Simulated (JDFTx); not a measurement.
TiBr2:

```
Br Ti
1.0
     3.62900    0.00000    0.00000
    -1.81450    3.14281    0.00000
     0.00000    0.00000    6.49200
Br Ti
2 1
Direct
  0.68035 0.33702 0.74900
  0.32742 0.64775 0.25329
  0.00309 0.99564 0.99782
```

The cell isn't the ideal one: atoms moved at random, drawn with an rms of 0.05 Å.

Below is the output of JDFTx 1.7.0 (patched build) for this cell. Logs are shortened: lines on timing, memory, paths and dates and some standing lists are left out, and cuts for length are marked.

```text
*************** JDFTx 1.7.0 (patched build) ***************

Input parsed successfully to the following command list (including defaults):
[... the input with its defaults ...]

---------- Setting up symmetries ----------

Found 24 point-group symmetries of the bravais lattice
Found 1 space-group symmetries with basis
Applied RMS atom displacement 0 bohrs to make symmetries exact.

---------- Initializing the Grid ----------
R =
[      6.85782     -3.42891            0  ]
[            0      5.93904            0  ]
[            0            0      12.2681  ]
unit cell volume = 499.666
G =
[   0.916208   0.528973         -0  ]
[          0    1.05795          0  ]
[          0         -0   0.512156  ]
Minimum fftbox size, Smin = [  60  60  104  ]
Chosen fftbox size, S = [  60  60  108  ]

---------- Initializing tighter grid for wavefunction operations ----------
R =
[      6.85782     -3.42891            0  ]
[            0      5.93904            0  ]
[            0            0      12.2681  ]
unit cell volume = 499.666
G =
[   0.916208   0.528973         -0  ]
[          0    1.05795          0  ]
[          0         -0   0.512156  ]
Minimum fftbox size, Smin = [  44  44  72  ]
Chosen fftbox size, S = [  48  48  72  ]

---------- Exchange Correlation functional ----------
Initalized PBEsol GGA exchange.
Initalized PBEsol GGA correlation.

---------- Setting up pseudopotentials ----------
Width of ionic core gaussian charges (only for fluid interactions / plotting) set to 0

Reading pseudopotential file 'pseudo/Br.upf':
  'Br' pseudopotential, 'PBESOL' functional
  Generated using ONCVPSP code by D. R. Hamann
  7 valence electrons, 2 orbitals, 6 projectors, 1001 radial grid points, with lMax = 2
    4S    l: 0   occupation:  2.0   eigenvalue: -0.739906
    4P    l: 1   occupation:  5.0   eigenvalue: -0.288675
[... 56 lines left out ...]
	FillingsUpdate:  mu: +0.289802398  nElectrons: 26.000000
SCF: Cycle:  3   F: -85.498716303560826   dF: -4.184e-04   |Residual|: 1.110e-02   |deigs|: 1.478e-03
	FillingsUpdate:  mu: +0.292510455  nElectrons: 26.000000
SCF: Cycle:  4   F: -85.498935579354253   dF: -2.193e-04   |Residual|: 4.859e-03   |deigs|: 2.424e-03
	FillingsUpdate:  mu: +0.291994245  nElectrons: 26.000000
SCF: Cycle:  5   F: -85.498963853667021   dF: -2.827e-05   |Residual|: 1.972e-03   |deigs|: 6.708e-04
	FillingsUpdate:  mu: +0.292292206  nElectrons: 26.000000
SCF: Cycle:  6   F: -85.498968151108670   dF: -4.297e-06   |Residual|: 8.378e-04   |deigs|: 2.563e-04
	FillingsUpdate:  mu: +0.292408696  nElectrons: 26.000000
SCF: Cycle:  7   F: -85.498968841229811   dF: -6.901e-07   |Residual|: 3.326e-04   |deigs|: 1.194e-04
	FillingsUpdate:  mu: +0.292479565  nElectrons: 26.000000
SCF: Cycle:  8   F: -85.498969110374986   dF: -2.691e-07   |Residual|: 9.797e-05   |deigs|: 8.285e-05
	FillingsUpdate:  mu: +0.292471216  nElectrons: 26.000000
SCF: Cycle:  9   F: -85.498969183879169   dF: -7.350e-08   |Residual|: 4.385e-05   |deigs|: 1.259e-05
	FillingsUpdate:  mu: +0.292473920  nElectrons: 26.000000
SCF: Cycle: 10   F: -85.498969212138704   dF: -2.826e-08   |Residual|: 3.074e-05   |deigs|: 2.683e-06
	FillingsUpdate:  mu: +0.292481257  nElectrons: 26.000000
SCF: Cycle: 11   F: -85.498969223543725   dF: -1.141e-08   |Residual|: 8.799e-06   |deigs|: 8.080e-06
	FillingsUpdate:  mu: +0.292482324  nElectrons: 26.000000
SCF: Cycle: 12   F: -85.498969226888022   dF: -3.344e-09   |Residual|: 4.822e-06   |deigs|: 1.100e-06
	FillingsUpdate:  mu: +0.292482569  nElectrons: 26.000000
SCF: Cycle: 13   F: -85.498969228454811   dF: -1.567e-09   |Residual|: 2.847e-06   |deigs|: 4.460e-07
	FillingsUpdate:  mu: +0.292481919  nElectrons: 26.000000
SCF: Cycle: 14   F: -85.498969229024638   dF: -5.698e-10   |Residual|: 2.277e-06   |deigs|: 6.850e-07
	FillingsUpdate:  mu: +0.292482167  nElectrons: 26.000000
SCF: Cycle: 15   F: -85.498969229236380   dF: -2.117e-10   |Residual|: 8.045e-07   |deigs|: 2.904e-07
SCF: Converged (|Delta E|<1.000000e-09 for 2 iters).

Setting wave functions to eigenvectors of Hamiltonian
Converging empty states (this may take a while): |deigs|: 1.930e-07

# Stress tensor in Cartesian coordinates [Eh/a0^3]:
[   0.00019676  5.38769e-06 -1.18117e-05  ]
[  5.38769e-06  0.000172071 -2.89385e-05  ]
[ -1.18117e-05 -2.89385e-05  8.50689e-05  ]

# Ionic positions in lattice coordinates:
ion Br   0.680346000000000   0.337020000000000   0.749004000000000 1
ion Br   0.327421000000000   0.647746000000000   0.253293000000000 1
ion Ti   0.003089000000000  -0.004355000000000  -0.002182000000000 1

# Forces in Cartesian coordinates:
force Br  -0.001601453451562  -0.001896199737181   0.006182065030880 1
force Br   0.000439163821523   0.003009272454384  -0.010075130598346 1
force Ti   0.001163353950333  -0.001112806796661   0.003894278161910 1

# Energy components:
   Eewald =      -53.4804630060832551
       EH =       26.5458252589945900
     Eloc =      -82.1726318514917011
      Enl =        4.7610170987760512
      Exc =      -18.9466507711203391
 Exc_core =        5.3492475094498735
       KE =       32.4457636803299607
-------------------------------------
     Etot =      -85.4978920811448262
       TS =        0.0010771480915564
-------------------------------------
        F =      -85.4989692292363799

IonicMinimize: Iter:   0  F: -85.498969229236380  |grad|_K:  4.383e-03
IonicMinimize: None of the convergence criteria satisfied after 0 iterations.

#--- Lowdin population analysis ---
# oxidation-state Br -0.179 -0.197
# oxidation-state Ti +0.548

Dumping 'run.eigStats' ...
	eMin: -1.825008 at state 2 ( [ +0.000000 +0.000000 +0.500000 ] spin 0 )
	HOMO: +0.292378 at state 46 ( [ +0.125000 -0.125000 +0.000000 ] spin 0 )
	mu  : +0.292482
	LUMO: +0.293035 at state 65 ( [ +0.250000 +0.375000 -0.250000 ] spin 0 )
	eMax: +0.498177 at state 62 ( [ +0.250000 +0.375000 +0.000000 ] spin 0 )
	HOMO-LUMO gap: +0.000657
	Optical gap  : +0.003430 at state 68 ( [ +0.250000 +0.500000 +0.500000 ] spin 0 )
Done!
```

Problem. What input gives this log?

Solution. Single point with PBEsol, no spin polarisation. The files as run (others can give the same):

TiBr2.in
```
lattice \
    6.8578161063    -3.4289080531     0.0000000000 \
    0.0000000000     5.9390429624     0.0000000000 \
    0.0000000000     0.0000000000    12.2681020011
coords-type Lattice
ion Br     0.6803460000     0.3370200000     0.7490040000 1
ion Br     0.3274210000     0.6477460000     0.2532930000 1
ion Ti     0.0030890000    -0.0043550000    -0.0021820000 1

ion-species pseudo/Br.upf
ion-species pseudo/Ti.upf
elec-cutoff 42 336
elec-ex-corr gga-PBEsol
kpoint-folding 8 8 4
elec-smearing Fermi 0.0018374661
elec-n-bands 19
electronic-SCF nIterations 100 energyDiffThreshold 1e-09
electronic-minimize nIterations 30 energyDiffThreshold 1e-7
converge-empty-states yes
forces-output-coords Cartesian

dump-name run.$VAR
dump End Ecomponents EigStats BandEigs Kpoints Forces Stress
```

Potentials or basis: PseudoDojo-SR-PBEsol-0.4.1-standard with smoothed tails.
Launch:
```sh
$ jdftx -c 1 -i TiBr2.in -o TiBr2.out
```

Caveat: semilocal functionals often make such compounds metallic where correlation or magnetic order opens a gap, which also shifts bond lengths.

Time and hardware: the PBEsol single point behind this (3 atoms in its input) took 15 min (wall time) on one thread of Intel Xeon at 2.7 GHz. The host was shared with other jobs.
